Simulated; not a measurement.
SiC (Moissanite 3C) under changes of volume

One of the cells (10.346 Å³/atom); the others are scaled copies at fixed shape and fractional positions:

```xyz
2
Lattice="0.0000 2.1790 2.1790 2.1790 0.0000 2.1790 2.1790 2.1790 0.0000" Properties=species:S:1:pos:R:3 pbc="T T T"
Si    0.0000    0.0000    0.0000
C     3.2685    3.2685    3.2685
```

- Program: an electronic-structure code
- Functional: rPW86-PBE
- Potentials or basis: built-in PAW
- Cutoff: 420 eV (not typed: the program's choice for these potentials)
- k mesh: 10 × 10 × 10
- Occupations: fermi-dirac, width 0.05 eV
- Spin: no spin polarisation

| volume (Å³/atom) | energy over the lowest point (meV/atom) | pressure (GPa) | gap on the mesh (eV) |
| --- | --- | --- | --- |
| 9.725 | ? | ? | ? |
| 9.932 | 37.40 | 17.0 | 1.63 |
| 10.139 | 18.93 | 11.7 | 1.65 |
| 10.346 | 6.90 | 7.0 | 1.66 |
| 10.553 | 0.77 | 2.6 | 1.67 |
| 10.760 | 0.00 | -1.3 | 1.69 |
| 10.967 | 4.01 | -4.9 | 1.70 |

Task: What does the run at 9.725 Å³/atom give?

Result: Energy over the lowest point 63.03 meV/atom; pressure 22.8 GPa; gap on the mesh 1.61 eV.

Worked out: A Birch-Murnaghan fit of order 3 (a polynomial in V^(-2/3)) to the other rows has its minimum at 10.69 Å³/atom with B0 = V·E''(V) = 200 GPa and B' = 4.0. It gives 63.06 meV/atom at 9.725 Å³/atom, against the run's 63.03, and -dE/dV = 22.8 GPa, against 22.8. A straight line through the other rows of the gap, of slope 0.692 eV per unit of ln V, extrapolates to 1.62 eV, against the run's 1.61.

Energies are extrapolated to zero smearing.

Caveats: the PAW data sets come from PBE, with cores solved anew for the run's functional, which leaves a small shift of forces and pressure.

A mesh can miss the band edges.

Time and hardware: 7 timed runs behind this (rPW86-PBE single point; inputs of 2 atoms) needed 0.59 to 0.8 s of wall time each (median 0.64 s), on 2 threads of Intel Xeon at 2.6 GHz (Ice Lake). Launch command: `dft run input.yaml --threads 2 --pin off --max-ram 5120MiB --backend cpu --events-out ev --progress --plain --runs-dir out`. The hosts were shared, and the program was a development build.
